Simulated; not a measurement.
Level of theory: DFT r2SCAN, scalar-relativistic, plane waves, PAW. All cells share a 500 eV cutoff and Γ-centred k meshes spaced at most 0.3 Å⁻¹ (0.19 for metals, 2π included).

Temperature and zero-point effects are left out. Larger cells and other orderings weren't all tried, so the list isn't exhaustive. The k mesh leaves about 4 meV/atom of noise in metals. Spin–orbit coupling is left out. No run is spin-polarised.

5 distinct structures were compared, and only named types are asked about.

Which is lower for NaTl, the NaTl (B32) or the zinc blende structure, and by how much?

The NaTl (B32) structure, by 578 meV/atom. It takes 26.2 Å³/atom against 41.8.

Which is lower for NaTl, the CuPt (L1_1) or the NaTl (B32) structure, and by how much?

The NaTl (B32) structure, by 78 meV/atom. It takes 26.2 Å³/atom against 28.5.

Which is lower for NaTl, the CuPt (L1_1) or the zinc blende structure, and by how much?

The CuPt (L1_1) structure, by 500 meV/atom. It takes 28.5 Å³/atom against 41.8.

Time and hardware: 7 of the runs behind this (r2SCAN cell relaxation; inputs of 2 to 8 atoms) needed 44 s to 6.4 min of wall time each (median 76 s), on 1 to 4 threads of Arm Neoverse V2 or Intel Xeon 6975P-C (Granite Rapids), where recorded. Some hosts were shared, and the program was a development build.
